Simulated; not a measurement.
Input file:

```yaml
crystal:
  lattice:
    - [1.6064475716, -2.3395880452, 0.0015633354]
    - [1.6297415456, 2.355685125, -0.0005331223]
    - [0.0014271965, -0.002006995, 4.5115018358]
  atoms:
    - { symbol: Ta, position: [0.4876558946, 0.4451642185, 0.4928744218] }
    - { symbol: Mo, position: [0.0123441054, 0.0548357815, 0.0071255782] }
basis:
  ecutwfc: 420
kpoints:
  mp_grid: { grid: [14, 14, 8] }
hamiltonian:
  xc: pbe
scf:
  occupations: { method: gaussian, width: 0.1 }
output:
  forces: true
  stress: true
  eigenvalues: true
```

It can be run as
```bash
dft run input.yaml --threads 1 --pin off --backend cpu --events-out ev --progress --plain --runs-dir out  # memory cap (--max-ram) not shown
```

Computed with DFT PBE, scalar-relativistic, plane waves, PAW.

Abridged output (iterations and final results):

```
SCF iter   1: F=—  HF=-14888.167361 eV  |F-HF|=—  |Δ(HF+E_count)|=         —  Δρ=4.35e-3  dr2=6.27e-3  ethr=1.77e-3  ⟨swp⟩=5.2  Hψ=62864  notcnv=0
SCF iter   2: F=—  HF=-14888.166542 eV  |F-HF|=—  |Δ(HF+E_count)|=   8.19e-4  Δρ=2.64e-3  dr2=3.56e-3  ethr=2.32e-5  ⟨swp⟩=1.4  Hψ=21899  notcnv=0
SCF iter   3: F=—  HF=-14888.166026 eV  |F-HF|=—  |Δ(HF+E_count)|=   5.16e-4  Δρ=4.47e-4  dr2=8.76e-5  ethr=1.32e-5  ⟨swp⟩=2.3  Hψ=17965  notcnv=0
SCF iter   4: F=—  HF=-14888.166021 eV  |F-HF|=—  |Δ(HF+E_count)|=   4.69e-6  Δρ=2.53e-4  dr2=7.78e-5  ethr=3.24e-7  ⟨swp⟩=2.0  Hψ=23180  notcnv=0
SCF iter   5: F=—  HF=-14888.166004 eV  |F-HF|=—  |Δ(HF+E_count)|=   1.77e-5  Δρ=9.04e-5  dr2=6.81e-6  ethr=2.88e-7  ⟨swp⟩=2.0  Hψ=18341  notcnv=0
SCF iter   6: F=—  HF=-14888.166002 eV  |F-HF|=—  |Δ(HF+E_count)|=   1.51e-6  Δρ=2.95e-5  dr2=7.23e-7  ethr=2.52e-8  ⟨swp⟩=2.5  Hψ=20215  notcnv=0
SCF iter   7: F=-14888.166002 eV  HF=-14888.166002 eV  |F-HF|=2.05e-8  |Δ(HF+E_count)|=   1.33e-7  Δρ=5.77e-6  dr2=2.54e-8  ethr=3.70e-10  ⟨swp⟩=3.7  Hψ=56672  notcnv=0
SCF 1 converged in 7 iterations: F = -14888.166002 eV  dr2 = 2.54e-8
SCF converged after 7 iterations
Free energy (F): -14888.166002 eV
Harris-Foulkes:  -14888.166002 eV  (|F-HF|=2.05e-8)
Internal energy: -14888.156455 eV  (E = F + TS)
E sigma→0 (E₀):  -14888.161229 eV
Entropy (-TS):   -0.009547 eV (-4.773 meV/atom)
Fermi energy:    19.219716 eV
--- Per-component energies (eV) ---
  E_band       = -171.222176
  E_kinetic    = 806.613639
  E_local      = -1387.413650  (includes V_loc(G=0)·N_el)
  E_nonlocal   = 158.197977
  E_hartree    = 470.662481
  E_xc         = -401.751447
  E_vxc        = -432.786461  (∫ρ·V_xc dr)
  E_paw        = -11598.091727  (= ΣΔE_a)
  E_vpaw       = -257.157763  (= ΣTr[D̂ρ^β])
  E_aug_tail   = 0.000189  (compensation charges beyond the density's cutoff)
  E_ewald      = -2936.373918
  E_smearing   = -0.009547  (= −TS)
--- Forces (eV/Å), atoms counted from 1 ---
  atom   1  Ta     1.36059617     1.03464018     0.67089969
  atom   2  Mo    -1.36060523    -1.03465113    -0.67102363
--- Stress (GPa, compression-positive) ---
        0.332086      -1.920015       0.843706
       -1.920015      -4.082432       0.986463
        0.843706       0.986463       3.101029
  P = ⅓ Tr σ = -0.2164 GPa (-2.164 kbar)
--- Band table (eV; the first three rows and the last of 788) ---
  k-point 0: bands = ["-47.9828", "-41.3061", "-15.8017", "-15.1289", "-14.9525", "-14.1776", "-14.1273", "-13.9617", "11.7688", "14.8121", "17.1420", "18.8408", "19.0044", "19.3593", "21.0830", "21.2696", "21.3430", "22.7149"]
  k-point 1: bands = ["-47.9826", "-41.3066", "-15.7620", "-15.1262", "-14.9524", "-14.2227", "-14.1327", "-13.9619", "11.9375", "14.8360", "17.1803", "18.8505", "19.1146", "19.2829", "20.5489", "21.2445", "21.3119", "22.6760"]
  k-point 2: bands = ["-47.9823", "-41.3075", "-15.6539", "-15.1218", "-14.9522", "-14.3428", "-14.1451", "-13.9623", "12.4093", "14.8671", "17.2981", "18.7129", "18.9445", "19.4915", "19.9002", "20.9101", "21.1770", "22.6198"]
  k-point 787: bands = ["-47.8759", "-41.1727", "-15.7815", "-15.4374", "-15.3450", "-14.9782", "-14.5422", "-14.3700", "15.7123", "15.7879", "16.6464", "17.0639", "18.8643", "19.4276", "21.2626", "21.5749", "23.2951", "26.1497"]
```

Self-consistency was reached.

Spin–orbit coupling is left out, which can shift energies with elements as heavy as these.

Timing: the PBE single point behind this (2 atoms in its input) needed 26 s of wall time on one thread (processor not recorded). The program was a development build.
